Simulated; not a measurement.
Single points with PBE, PAW, spin-restricted, at the geometries given.

Question: Which of them gave these results: gap on the mesh 5.65 eV, pressure -0.4 GPa, largest force 0.12 eV/Å, largest positive Bader charge +1.64 e?
A.
YSb (420 eV, 7×7×7 mesh on the cell that ran, as a rule the primitive one, cold 0.0227 eV)
```
Sb Y
1.0
     0.00000    3.05000    3.05000
     3.05000    0.00000    3.05000
     3.05000    3.05000    0.00000
Sb Y
1 1
Cartesian
  0.0000 0.0000 0.0000
  3.0500 3.0500 3.0500
```
B.
CaClF (420 eV, 7×7×4 mesh on the cell that ran, as a rule the primitive one, fermi-dirac 0.1 eV)
```cif
data_structure
_symmetry_space_group_name_H-M 'P4/nmm:1'
_symmetry_Int_Tables_number 129
_cell_length_a 3.9310
_cell_length_b 3.9310
_cell_length_c 6.8827
_cell_angle_alpha 90.000
_cell_angle_beta 90.000
_cell_angle_gamma 90.000
_cell_volume 106.35
loop_
_atom_site_label
_atom_site_type_symbol
_atom_site_symmetry_multiplicity
_atom_site_Wyckoff_symbol
_atom_site_fract_x
_atom_site_fract_y
_atom_site_fract_z
_atom_site_occupancy
Ca1 Ca 2 c 0.50000 0.00000 0.19620 1
Cl1 Cl 2 c 0.50000 0.00000 0.64320 1
F1 F 2 a 0.00000 0.00000 0.00000 1
```
C.
TiPbO3 (420 eV, 6×6×6 mesh on the cell that ran, as a rule the primitive one, fermi-dirac 0.1 eV)
Space group Pm-3m (No. 221). a = 4.004 Å, b = 4.004 Å, c = 4.004 Å, α = 90.00°, β = 90.00°, γ = 90.00°
```
atom  site  symmetry       x       y       z
  Pb    1a      m-3m  0.0000  0.0000  0.0000
  Ti    1b      m-3m  0.5000  0.5000  0.5000
   O    3c    4/mm.m  0.0000  0.5000  0.5000
```

Answer: B. The others gave YSb: no gap, 3.5 GPa; TiPbO3: gap 1.68 eV, -4.6 GPa.

Origins: YSb, a known structure type with other elements, at an estimated volume; CaClF, a database entry at a rescaled volume; TiPbO3, a database entry at a rescaled volume. Caveats for one or more cells: no spin-orbit coupling, which can shift this gap by tenths of an eV.

Run times: 3 timed runs behind this (inputs of 2 to 10 atoms) took 11 to 62 s of wall time each, on one thread (processor not recorded). The program was a development build.
